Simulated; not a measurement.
## Vacancy hop by nudged elastic band: YAu

Input:

```yaml
crystal:
  lattice:
    - [7.203728, 0.0, 0.0]
    - [0.0, 7.203728, 0.0]
    - [0.0, 0.0, 7.203728]
  atoms:
    - { symbol: Au, position: [-0.00176377, 0.00107464, -0.00271065] }
    - { symbol: "Y", position: [0.24588619, 0.24825555, 0.24362158] }
    - { symbol: Au, position: [-0.00501637, -0.00247147, 0.49320876] }
    - { symbol: "Y", position: [0.25334725, 0.25038252, 0.75053787] }
    - { symbol: Au, position: [-0.00043208, 0.50054737, -0.00111282] }
    - { symbol: "Y", position: [0.24887678, 0.74841073, 0.24843561] }
    - { symbol: Au, position: [-0.00125077, 0.50286104, 0.49590047] }
    - { symbol: "Y", position: [0.2510087, 0.74911246, 0.74962923] }
    - { symbol: "Y", position: [0.74813801, 0.24929056, 0.25141958] }
    - { symbol: Au, position: [0.50412696, -0.00049797, 0.50183605] }
    - { symbol: "Y", position: [0.74667752, 0.25200795, 0.75107621] }
    - { symbol: Au, position: [0.50390558, 0.50605367, -0.00208025] }
    - { symbol: "Y", position: [0.75057822, 0.74892689, 0.25206855] }
    - { symbol: Au, position: [0.50549331, 0.49828127, 0.50013998] }
    - { symbol: "Y", position: [0.75086134, 0.75289742, 0.74795474] }
kpoints:
  mp_grid: { grid: [2, 2, 2] }
magnetization:
  spin_polarized: false
scf:
  occupations: { method: cold, width: 0.15 }
hamiltonian:
  pseudopotentials: { kind: paw }
  xc: pbe
basis:
  ecutwfc: 420
neb:
  images: 3
  relax_end_points: true
  climbing: true
  f_tol: 0.1
  max_iterations: 40
  order_check: false
  final_atoms:
    - { symbol: Au, position: [-0.00176377, 0.00107464, -0.00271065] }
    - { symbol: "Y", position: [0.24588619, 0.24825555, 0.24362158] }
    - { symbol: Au, position: [-0.00501637, -0.00247147, 0.49320876] }
    - { symbol: "Y", position: [0.25334725, 0.25038252, 0.75053787] }
    - { symbol: Au, position: [-0.00043208, 0.50054737, -0.00111282] }
    - { symbol: "Y", position: [0.24887678, 0.74841073, 0.24843561] }
    - { symbol: Au, position: [-0.00125077, 0.50286104, 0.49590047] }
    - { symbol: "Y", position: [0.2510087, 0.74911246, 0.74962923] }
    - { symbol: "Y", position: [0.74813801, 0.24929056, 0.25141958] }
    - { symbol: Au, position: [0.50127655, 8.31e-06, 0.99810403] }
    - { symbol: "Y", position: [0.74667752, 0.25200795, 0.75107621] }
    - { symbol: Au, position: [0.50390558, 0.50605367, -0.00208025] }
    - { symbol: "Y", position: [0.75057822, 0.74892689, 0.25206855] }
    - { symbol: Au, position: [0.50549331, 0.49828127, 0.50013998] }
    - { symbol: "Y", position: [0.75086134, 0.75289742, 0.74795474] }
```

Run with:

```bash
dft run input.yaml --threads 4 --pin off --max-ram 8192MiB --backend cpu --events-out ev --progress --plain --runs-dir out
```

Origin of the cell: a database entry, scaled a little.

The cell is 2×2×2 cells of YAu with one Au taken out; atom 10 (Au) hops into the empty site, 3.58 Å away before the end points are relaxed. All atoms were shaken by about 0.02 Å first.

Output (shortened):

```
Warning: neb: disabling space-group detection — the band's intermediate images generally break the endpoint symmetry, so no spatial operation reduces the k-mesh or symmetrises the density, ex […]
Pseudopotentials: kind: paw
Pseudopotential: Au, paw, valence charge 19, recommended cutoff 420 eV (normal), Au.paw
Pseudopotential: Y, paw, valence charge 11, recommended cutoff 420 eV (normal), Y.paw
Functional definition: PBE
  exchange = pbe_x(kappa = kappa, mu = beta*pi^2/3)
  correlation = pbe_c(beta = beta)
parallel-image band execution: 3 concurrent image workers
NEB image 0
Crystal: 15 atoms, lattice volume = 373.828 Å³
Basis set: ecut = 420 eV, 7153 PW (Γ), exchange–correlation on 100×100×100 points (8 copies of the dense FFT grid, shifted against one another)
Bands: 133, of which v1, the nominal top of the filled ones, is band 111 counted from 1 (110 counted from 0)
[… 6 lines left out …]
Initial density: superposition of atomic densities (neutral atoms: chi_scale 0, normalization atom), corrected by the library's trained network
Functional: x = pbe(κ = 0.804, μ = 0.219515), c = pbe(β = 0.066725)
SCF iter   1: F=—  HF=-122846.540019 eV  Δρ=5.61e-3  dr2=4.25e-1
SCF iter   2: F=—  HF=-122846.507511 eV  S|Δr|=    0.00e0  Δρ=3.51e-3  dr2=2.07e-1
SCF iter   3: F=—  HF=-122846.474487 eV  S|Δr|=    0.00e0  Δρ=1.10e-3  dr2=1.88e-2
[… 4 lines left out …]
SCF iter   8: F=—  HF=-122846.470650 eV  S|Δr|=    0.00e0  Δρ=8.78e-6  dr2=6.94e-7
SCF iter   9: F=—  HF=-122846.470650 eV  S|Δr|=    0.00e0  Δρ=2.56e-6  dr2=1.06e-7
SCF iter  10: F=-122846.470650 eV  HF=-122846.470650 eV  S|Δr|=    0.00e0  Δρ=8.71e-7  dr2=4.10e-9
NEB iter   1: max|band force component| = 2.275e0 eV/Å  barrier→ = 3.7135 eV  barrier← = 3.7141 eV  Δτ_max = 0.2000 Å  (50 SCF iters)
NEB iter   2: max|band force component| = 7.178e-1 eV/Å  barrier→ = 2.3901 eV  barrier← = 2.3907 eV  Δτ_max = 0.0952 Å  (30 SCF iters)
NEB iter   3: max|band force component| = 4.207e-1 eV/Å  barrier→ = 2.2854 eV  barrier← = 2.2860 eV  CI = image 2  Δτ_max = 0.1966 Å  (29 SCF iters)
NEB iter   4: max|band force component| = 5.581e-1 eV/Å  barrier→ = 2.2800 eV  barrier← = 2.2806 eV  CI = image 2  Δτ_max = 0.0986 Å  (27 SCF iters)
NEB iter   5: max|band force component| = 1.601e-1 eV/Å  barrier→ = 2.2192 eV  barrier← = 2.2198 eV  CI = image 2  Δτ_max = 0.0136 Å  (24 SCF iters)
NEB iter   6: max|band force component| = 7.346e-2 eV/Å  barrier→ = 2.2105 eV  barrier← = 2.2110 eV  CI = image 2  Δτ_max = 0.0118 Å  (21 SCF iters)
NEB iter   7: max|band force component| = 3.042e-2 eV/Å  barrier→ = 2.2088 eV  barrier← = 2.2094 eV  CI = image 2  Δτ_max = 0.0000 Å  (7 SCF iters)
--- NEB band (5 images, 7 band iterations, 188 SCF iterations, 41 more in tests of the images' electronic states and relaxations of end points) ---
  forward barrier  = 2.208808 eV
  backward barrier = 2.209365 eV
  lagrangian_above_aufbau_ev (what the smearing adds, to first order; not taken off the barriers): saddle image -0.013866 eV, end points -0.015715 and -0.015735 eV
  climbing image's point = of an order that was not read
  energies are F+E_penalty+E_count in eV, relative to image 0
  image     s (Å)  Δ vs image 0  max|band force component| (eV/Å)
      0    0.0000      0.000000                                 —
      1    0.9525      0.811932                          3.042e-2
  *   2    1.9053      2.208808                          2.407e-2
      3    2.8617      0.805685                          3.015e-2
      4    3.8173     -0.000557                                 —
```

The converged band:

```json
{"image": "0", "path over all atoms (Å)": "0.00", "ΔF (eV)": "0.000", "Au x": "3.60", "y": "0.00", "z (Å)": "3.60"}
{"image": "1", "path over all atoms (Å)": "0.95", "ΔF (eV)": "0.812", "Au x": "3.60", "y": "0.00", "z (Å)": "4.45"}
{"image": "2", "path over all atoms (Å)": "1.91", "ΔF (eV)": "2.209", "Au x": "3.60", "y": "0.00", "z (Å)": "5.39"}
{"image": "3", "path over all atoms (Å)": "2.86", "ΔF (eV)": "0.806", "Au x": "3.60", "y": "0.00", "z (Å)": "6.34"}
{"image": "4", "path over all atoms (Å)": "3.82", "ΔF (eV)": "-0.001", "Au x": "3.60", "y": "0.00", "z (Å)": "7.19"}
```

Relaxed start, forces in eV/Å:

```xyz
15
Lattice="7.204 0.000 0.000 0.000 7.204 0.000 0.000 0.000 7.204" Properties=species:S:1:pos:R:3:forces:R:3 pbc="T T T" image=0
Au    0.006    0.004   -0.007   -0.012   -0.004   -0.004
Y     1.829    1.772    1.760    0.019   -0.011    0.000
Au   -0.010   -0.003    3.589    0.011    0.006    0.003
Y     1.832    1.772    5.421    0.002   -0.004    0.009
Au   -0.007    3.604   -0.004    0.009    0.000   -0.008
Y     1.832    5.434    1.762    0.011    0.017   -0.011
Au    0.006    3.613    3.584   -0.008   -0.013    0.014
Y     1.829    5.436    5.425    0.011    0.005    0.006
Y     5.371    1.774    1.761   -0.011   -0.017   -0.011
Au    3.602    0.001    3.596    0.002    0.001   -0.006
Y     5.374    1.775    5.422   -0.005   -0.013    0.015
Au    3.599    3.602   -0.011    0.007    0.004    0.000
Y     5.372    5.434    1.761   -0.012    0.017   -0.011
Au    3.616    3.605    3.592   -0.017    0.001    0.000
Y     5.371    5.435    5.426   -0.006    0.010    0.006
```

Highest image (2), forces in eV/Å:

```xyz
15
Lattice="7.204 0.000 0.000 0.000 7.204 0.000 0.000 0.000 7.204" Properties=species:S:1:pos:R:3:forces:R:3 pbc="T T T" image=2
Au    0.000    0.003    0.051    0.000    0.000   -0.005
Y     1.840    1.764    1.791    0.012   -0.012    0.000
Au    0.000    0.002    3.530    0.000    0.000    0.005
Y     1.652    1.952    5.392    0.005   -0.005    0.000
Au   -0.001    3.604    0.299    0.000    0.000   -0.024
Y     1.840    5.445    1.790    0.012    0.012    0.000
Au    0.000    3.605    3.282    0.000   -0.001    0.024
Y     1.652    5.257    5.392    0.005    0.005    0.000
Y     5.362    1.764    1.791   -0.012   -0.012    0.000
Au    3.601    0.003    5.392    0.000    0.000    0.000
Y     5.551    1.952    5.392   -0.005   -0.004    0.000
Au    3.601    3.604    0.051    0.000    0.000   -0.005
Y     5.362    5.445    1.790   -0.012    0.012    0.000
Au    3.601    3.604    3.530    0.000    0.000    0.005
Y     5.550    5.257    5.392   -0.005    0.005    0.000
```

Relaxed end, forces in eV/Å:

```xyz
15
Lattice="7.204 0.000 0.000 0.000 7.204 0.000 0.000 0.000 7.204" Properties=species:S:1:pos:R:3:forces:R:3 pbc="T T T" image=4
Au   -0.002    0.002   -0.010    0.001    0.000   -0.001
Y     1.829    1.773    1.819    0.009   -0.006    0.009
Au   -0.001    0.002    3.589    0.002    0.002    0.003
Y     1.831    1.773    5.360    0.004   -0.006   -0.007
Au    0.000    3.604   -0.011   -0.002    0.000   -0.001
Y     1.830    5.435    1.820    0.007    0.008    0.006
Au   -0.003    3.606    3.588    0.002   -0.002    0.004
Y     1.830    5.435    5.361    0.006    0.008   -0.007
Y     5.370    1.773    1.821   -0.005   -0.007    0.004
Au    3.600    0.002    7.192    0.000    0.000    0.001
Y     5.371    1.773    5.362   -0.004   -0.007   -0.009
Au    3.603    3.607   -0.012   -0.003   -0.004    0.001
Y     5.371    5.436    1.820   -0.007    0.007    0.004
Au    3.602    3.603    3.592   -0.003    0.002   -0.001
Y     5.372    5.437    5.361   -0.006    0.003   -0.007
```

Barrier of this path: 2.21 eV forwards, 2.21 eV backwards, after 7 band iterations.

Caveats: no moments, though an odd count or open d shells may carry them; no spin-orbit coupling, though heavy elements are present; the k mesh is coarse if the cell is a metal; a small cell with a neutral vacancy and no spin, whose shape can make like sites unlike; the cell is held at a rescaled volume, and strain moves barriers; the hop was drawn among near neighbours and need not be the easiest path; few images and a loose tolerance, and neither the top nor the ends were tested for their order.

The run took 2.8 min on 4 threads of Arm Neoverse V2, with other jobs on the host, peak memory 2 GiB, from the program's own first density.
